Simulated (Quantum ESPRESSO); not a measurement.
CuO:

```
Cu O
1.0
     2.87950    0.00000    0.00000
     0.03907    2.87928    0.00000
     0.01750    0.01724    5.17634
Cu O
2 2
Direct
  0.00000 0.50000 0.00000
  0.50000 0.00000 0.50000
  0.99842 0.00167 0.74989
  0.00158 0.99833 0.25011
```

The cell comes from a database or a generator and needn't be the stable form of this composition.

Base run:

* Program: Quantum ESPRESSO 7.5
* Functional: PBEsol
* Potentials or basis: GBRV 1.5 PBEsol
* Cutoff: 762 eV
* Density cutoff: 6095 eV
* k mesh: 9 × 9 × 5
* Occupations: fermi-dirac, width 0.05 eV
* Spin: no spin polarisation

Its results: band gap on the k mesh none (metal or under the smearing width); pressure -1.4 GPa; largest force 0.012 eV/Å.

The run is repeated on the same cell with these changes: functional from PBEsol to LDA; potentials or basis from GBRV 1.5 PBEsol to GBRV 1.5 LDA. What comes out?

Band gap on the k mesh none (metal or under the smearing width); pressure -7.6 GPa; largest force 0.014 eV/Å.

Caveats: the run has no spin polarisation; semilocal functionals often make such compounds metallic where correlation or magnetic order opens a gap, which also shifts bond lengths.

Wall-clock times with 4 atoms in the input: PBEsol single point, 2.7 min; LDA band structure, 3 min. They ran on 2 MPI ranks of Intel Xeon Platinum 8488C (Sapphire Rapids). The times give a sense of scale, and aren't a controlled comparison. The hosts were shared with other jobs.
